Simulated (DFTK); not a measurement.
## V under changes of volume

One of the cells (13.891 Å³/atom); the others are scaled copies at fixed shape and fractional positions:

```
V
1.0
    -1.51435    1.51435    1.51435
     1.51435   -1.51435    1.51435
     1.51435    1.51435   -1.51435
V
1
Direct
  0.00000 0.00000 0.00000
```

- Program: DFTK 0.8.2
- Functional: PBEsol
- Potentials or basis: dojo.nc.sr.pbesol.v0_4_1.standard.upf (PBEsol)
- Cutoff: 1143 eV
- k mesh: 12 × 12 × 12
- Occupations: fermi-dirac, width 0.05 eV
- Spin: collinear spin, ferromagnetic start
- Starting moments: [2.0] μB

| volume (Å³/atom) | energy over the lowest point (meV/atom) | pressure (GPa) |
| --- | --- | --- |
| 13.058 | 0.00 | -1.6 |
| 13.336 | 6.13 | -5.4 |
| 13.613 | 18.52 | -8.9 |
| 13.891 | 36.64 | -12.0 |
| 14.169 | 59.99 | -14.8 |
| 14.447 | 88.08 | -17.4 |
| 14.725 | ? | ? |

Task: What does the run at 14.725 Å³/atom give?

Result: Energy over the lowest point 120.42 meV/atom; pressure -19.7 GPa.

Worked out: A Birch-Murnaghan fit of order 3 (a polynomial in V^(-2/3)) to the other rows has its minimum at 12.95 Å³/atom, just outside them, with B0 = V·E''(V) = 193 GPa and B' = 3.4. It gives 120.49 meV/atom at 14.725 Å³/atom, against the run's 120.42, and -dE/dV = -19.8 GPa, against -19.7.

Energies are extrapolated to zero smearing.

Caveats: the minimum lies near or beyond the end of the volumes run.

Cost: 7 timed runs behind this (PBEsol single point) took 47 to 57 s of wall time each (median 52 s), on one thread of Intel Xeon 6975P-C (Granite Rapids). Launch command: `julia --threads=1 run.jl`. The hosts were shared with other jobs, which can slow a run.
